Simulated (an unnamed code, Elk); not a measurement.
InAs: Fourier components of the all-electron density

```
In As
1.0
     0.00000    3.02400    3.02400
     3.02400    0.00000    3.02400
     3.02400    3.02400    0.00000
In As
1 1
Direct
  0.00000 0.00000 0.00000
  0.75000 0.75000 0.75000
```

Atoms are numbered in the order listed.

Conventional cell: a = 6.048 Å, b = 6.048 Å, c = 6.048 Å, α = 90.00°, β = 90.00°, γ = 90.00°. In (atom 1) has 4 As at 2.62 Å as nearest neighbours. Around As (atom 2) lie 4 In at 2.62 Å.

The cell is COD entry 1537448, as deposited and not checked against the literature; nothing was relaxed. It is an old determination, and later ones may differ.

Spin–orbit coupling is left out, though it moves levels of the heavy atoms by tenths of an eV or more.

The calculation used Elk 11.2.3 with local patches, DFT, PBE, all-electron APW+lo, Dirac cores, scalar-relativistic bands.

Numerical set-up: a Γ-centred 8×8×8 k mesh, Fermi–Dirac smearing of 0.0544 eV, R·Kmax = 8 on the mean sphere radius, lmax = 10, no spin polarisation; the unnamed code's LAPW agrees with Elk's plain run of this crystal in finding no gap (where the two part, Elk's levels and gaps are left out).

|F| is in electrons for the cell listed above (2 atoms), for atoms at rest (no thermal factor, no anomalous dispersion); h k l refer to that cell's reciprocal vectors, one member of each set of equal d and |F|.

```csv
h k l,count,d (Å),sin θ/λ (1/Å),F modulus (e)
0 1 0,8,3.4918,0.143,?
0 1 1,6,3.0240,0.165,13.89
2 1 1,12,2.1383,0.234,62.50
0 1 2,24,1.8235,0.274,42.39
2 0 0,8,1.7459,0.286,11.70
0 2 2,6,1.5120,0.331,54.11
1 -2 0,24,1.3875,0.360,37.42
1 2 3,24,1.3524,0.370,10.09
2 3 3,24,1.2345,0.405,48.58
3 1 3,24,1.1639,0.430,33.77
0 3 0,8,1.1639,0.430,33.78
2 2 4,12,1.0691,0.468,44.39
2 -2 -1,48,1.0223,0.489,31.05
3 -1 0,24,1.0080,0.496,8.54
3 3 0,6,1.0080,0.496,8.54
3 4 1,24,0.9563,0.523,41.09
4 3 4,24,0.9223,0.542,28.90
0 2 4,24,0.9118,0.548,?
4 0 0,8,0.8730,0.573,38.43
5 2 2,24,0.8469,0.590,?
```

Question: Fill in the row 0 1 0.

Answer: |F| = 51.78 e.

Question: Fill in the row 0 2 4.

Answer: |F| = 8.22 e.

Question: Fill in the row 5 2 2.

Answer: |F| = 27.16 e.

Question: What is F(000)?

Answer: The number of electrons in the cell, 82.

Wall times with 2 atoms in the input: unnamed code, 64 s on one thread of Arm Neoverse V1. The hosts were shared with other jobs. The unnamed code was a development build.
